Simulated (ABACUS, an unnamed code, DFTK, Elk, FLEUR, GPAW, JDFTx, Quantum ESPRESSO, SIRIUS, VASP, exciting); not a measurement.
**Nb: 12 runs at one level of theory**

```
Nb
1.0
    -1.66395    1.66395    1.66395
     1.66395   -1.66395    1.66395
     1.66395    1.66395   -1.66395
Nb
1
Direct
  0.00000 0.00000 0.00000
```

Alike in all runs: task equation of state; functional PBEsol; k mesh 11 × 11 × 11; occupations fermi-dirac, width 0.05 eV; no spin polarisation; no spin-orbit coupling.

| program and potentials | plane-wave cutoff (eV) | notes | equilibrium volume (Å³/atom) | bulk modulus (GPa) |
| --- | --- | --- | --- | --- |
| Quantum ESPRESSO, GBRV 1.5 PBEsol | 612 | - | 17.57 | 181.5 |
| ABACUS, PseudoDojo NC SR 0.4.1 PBEsol standard, plane waves | 1116 | - | 17.61 | 181.2 |
| SIRIUS, PseudoDojo 0.4.1 PBEsol standard (scalar relativistic) | 1127 | - | 17.61 | 181.3 |
| VASP, PBE PAW files Nb_sv, 520 eV | 520 | potentials made for PBE | 17.58 | 182.2 |
| exciting, all-electron LAPW+lo, shipped species files, valence relativity iora* | - | - | 17.60 | 181.4 |
| SIRIUS, all-electron FP-LAPW, apw+lo standard | - | - | 17.58 | 180.3 |
| FLEUR, all-electron, FLAPW | - | - | 17.59 | 181.2 |
| unnamed code, all-electron LAPW, scalar-relativistic | - | - | 17.59 | 181.0 |
| DFTK, PseudoDojo SR PBEsol 0.4.1 standard (PBEsol) | 1116 | - | 17.61 | 181.2 |
| GPAW, PAW data sets generated for this functional | 600 | - | 17.52 | 181.4 |
| JDFTx, PseudoDojo-SR-PBEsol-0.4.1-standard with smoothed tails | 1116 | - | 17.61 | 181.1 |
| Elk, all-electron APW+lo, large basis | - | - | 17.59 | 181.4 |

The equilibrium volume spans 17.52 (GPAW, PAW data sets generated for this functional) to 17.61 Å³/atom (DFTK, PseudoDojo SR PBEsol 0.4.1 standard (PBEsol)), with all-electron results at 17.58 to 17.60. The bulk modulus spans 180.3 (SIRIUS, all-electron FP-LAPW, apw+lo standard) to 182.2 GPa (VASP, PBE PAW files Nb_sv, 520 eV), with all-electron results at 180.3 to 181.4. For a metal such a mesh isn't converged, which the comparison doesn't need.

Differences between rows come from potentials, basis sets and numerical settings, since the functional is the same but for its coding. Runs on potential files found faulty are left out.

Run times: PBEsol equation of state in Quantum ESPRESSO, 31 s on 2 MPI ranks. The hosts were shared, and the unnamed code was a development build. The version of Quantum ESPRESSO was 7.5.
